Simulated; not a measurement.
Runs of the program on TiAu. It takes space group Pmma (No. 51, orthorhombic). Conventional cell: a = 4.615 Å, b = 2.955 Å, c = 4.948 Å, α = 90.00°, β = 90.00°, γ = 90.00°. Au (site symmetry mm2) has 8 Ti at 2.83 to 2.90 Å and 4 Au at 2.89 to 2.96 Å as nearest neighbours. Ti (site symmetry mm2) has 8 Au at 2.83 to 2.90 Å and 4 Ti at 2.91 to 2.96 Å as nearest neighbours. The cell is a database's computed one.

```tsv
level	gap on the mesh (eV)	pressure (GPa)	relaxed volume (Å³/atom)
r2SCAN+rVV10	none	0.0	(b)
r2SCAN+D3(BJ)	none	0.0	16.32
r2SCAN+D4	none	0.0	16.50
r2SCAN+D3(BJ)-ATM	none	0.0	16.49
r2SCAN	none	0.0	(a)
```

Alike in all rows: task relaxation of cell and atoms; potentials or basis built-in PAW; no spin polarisation; cell relaxed; k mesh 6 × 9 × 6; cutoff (eV) 500; smearing fermi-dirac 0.05 eV.

Q: Fill in the values left out.

A: (a) 16.64; (b) 16.44.

Caveats: the plane-wave basis is chosen anew once the cell has moved, so the energies of steps on either side of that aren't comparable; the PAW data sets come from PBE, with cores solved anew for the run's functional, which leaves a small shift of forces and pressure; pairwise dispersion overbinds metals, which lowers pressure and volume (some runs); the dispersion damping was fitted for another functional or another form of the correction (some runs).

A k mesh can miss the band edges, and the runs leave out spin-orbit coupling on Au.

A gap of «none» marks a metal or a gap under the smearing width.

Timing: 5 timed runs behind this (inputs of 4 atoms) took 82 s to 1.8 min of wall time each (median 89 s), on 2 threads of Arm Neoverse V2. Of these: r2SCAN+D4 cell relaxation, 83 s; r2SCAN cell relaxation, 89 s; r2SCAN+D3(BJ) cell relaxation, 1.8 min. The times give a sense of scale, and aren't a controlled comparison. The hosts were shared, so the times are rough. The program was a development build.
